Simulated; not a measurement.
# GaP: moving Ga off its site

GaP, F-43m, a = 5.450 Å (as given, not relaxed at this level: 0.0 GPa). The program: r2SCAN, PAW, 500 eV, Γ-centred 6×6×6 mesh on 8 atoms, Gaussian smearing 0.05 eV; no spin polarisation.

```
Ga P
1.0
     5.45050    0.00000    0.00000
     0.00000   -5.45050    0.00000
     0.00000    0.00000   -5.45050
Ga P
4 4
Direct
  0.00000 0.50000 0.50000
  0.50000 0.00000 0.50000
  0.50000 0.50000 0.00000
  0.00000 0.00000 0.00000
  0.75000 0.75000 0.75000
  0.25000 0.25000 0.75000
  0.25000 0.75000 0.25000
  0.75000 0.25000 0.25000
```

Atom 1 (Ga) moves by x along the unit vector (0.707, -0.707, 0.000), with its periodic images; all else is held. y is the free energy of the cell over the start, F the force along the path summed over the moved atoms. Symmetry makes y even in x.

| x (Å) | y (meV) | F (eV/Å) |
| --- | --- | --- |
| -0.200 | ? | ? |
| -0.120 | 79.6 | 1.33 |
| -0.040 | 8.8 | 0.44 |
| 0.000 | 0.0 | 0.00 |
| 0.060 | 19.8 | -0.66 |
| 0.080 | 35.2 | -0.88 |
| 0.100 | 55.2 | -1.11 |
| 0.140 | 108.6 | -1.56 |
| 0.160 | 142.1 | -1.80 |
| 0.180 | 180.4 | -2.03 |

Fit y = c2 x² + c4 x⁴ to the energies of the other rows, give the force constant, and predict energy and force of the missing row.

Least squares on the rows shown. y = 5494.9 x² + 2245.7 x⁴. The force constant is 2 c2 = 11.0 eV/Å² (for all images moving together, not for a lone atom). The force −dy/dx at the missing row is 2.27 eV/Å (computed 2.27). At x = -0.200 the fit asked for gives 223.4 meV. The run gave 223.5 meV, so the fit is 0.1 meV too low, a small miss on the scale of the series.

Cost: 10 of the runs behind this (r2SCAN single point; inputs of 8 atoms) took 16 to 38 s of wall time each (median 29 s), on 2 threads of Arm Neoverse V2 or virtual AMD Turin (Zen 5). Launch command: `dft run input.yaml --threads 2 --pin off --max-ram 5120MiB --backend cpu --events-out ev --progress --plain --runs-dir out`. The hosts were shared, and the program was a development build.
